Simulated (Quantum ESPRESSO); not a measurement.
**AgPt: equation of state with PBEsol**

AgPt:

```xyz
2
Lattice="2.7830 0.0000 0.0000 -1.3915 2.4102 0.0000 0.0000 0.0000 4.7951" Properties=species:S:1:pos:R:3 pbc="T T T"
Pt    1.3915    0.8034    0.0000
Ag    0.0000    0.0000    2.3976
```

The cell comes from a database or a generator and needn't be the stable form of this composition.

| Quantity | Value |
| --- | --- |
| Program | Quantum ESPRESSO 7.5 |
| Task | equation of state |
| Functional | PBEsol |
| Potentials or basis | GBRV 1.5 PBEsol |
| Cutoff | 762 eV |
| Density cutoff | 6095 eV |
| k mesh | 11 × 11 × 6 |
| Occupations | fermi-dirac, width 0.05 eV |
| Spin | no spin polarisation |

```yaml
Equilibrium_volume: 15.69 Å³/atom
Bulk_modulus_at_fixed_shape_and_positions: 198 GPa
Pressure_derivative_of_the_bulk_modulus: 5.5
```

Energy against volume, from the lowest point:
```csv
volume (Å³/atom),energy (meV/atom)
15.117,13.99
15.439,2.47
15.760,0.00
16.082,5.46
16.404,17.86
16.725,36.31
17.047,60.04
```

All runs of the series together: 120 s on 2 threads of Intel(R) Xeon(R) 6975P-C (Granite Rapids) (shared host).

Caveat: the cell was scaled at fixed shape and fractional positions, which overstates the stiffness of a crystal with free parameters, most of all of layers and chains. Spin-orbit coupling is left out, which matters for the levels of Pt.
